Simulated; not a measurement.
## Structures of Mg₃Sb₂: which is lowest?

Plane-wave DFT with scalar-relativistic PAW potentials, cutoff 420 eV, Γ-centred meshes chosen by cell and gap, Gaussian smearing with energies taken to zero width. Every cell was relaxed (cell and atoms) in a run of its own, within the symmetry of its start. Functional: PBE.

Relaxed structures (starts from databases or built by putting these elements on another compound's sites):
A. Pn-3m, 10 atoms in the computed cell, a = 6.671 Å; sites (symmetry × multiplicity) Mg -42.m × 6, Sb .-3m × 4; start: built
B. P-3m1, 5 atoms in the computed cell, a = 4.596 Å, c = 7.273 Å; sites (symmetry × multiplicity) Mg -3m. × 1 + 3m. × 2, Sb 3m. × 2; start: database
C. R-3c, 10 atoms in the computed cell, a = 7.413 Å, c = 17.475 Å; sites (symmetry × multiplicity) Mg .2 × 18, Sb 3. × 12; start: built

**Question.** Rank them by energy. Could pressure change the order?

**Answer.**
| structure | group | E − E(lowest) (meV/atom) | V (Å³/atom) | gap on mesh (eV) |
| --- | --- | --- | --- | --- |
| B | P-3m1 | 0.0 | 26.61 | 0.10 |
| C | R-3c | 40 | 27.72 | 0.00 |
| A | Pn-3m | 112 | 29.68 | 0.35 |

B is lowest, 40 meV/atom under C. The lowest is also the densest of these, so pressure wouldn't bring one of the others in at first order. Other structures may lie lower than all of these, and vibrations aren't counted.

Spin-orbit coupling is left out, which matters for the bands of heavy elements.

Cost: 3 timed runs behind this (PBE cell relaxation; inputs of 5 to 10 atoms) took 69 s to 1.9 min of wall time each, on one thread of various AMD EPYC and Intel Xeon processors. Launch command: `dft run input.yaml --threads 1 --pin off --max-ram 2560MiB --backend cpu --events-out ev --progress --plain --runs-dir out`. The hosts were shared, so the times are rough. The program was a development build.
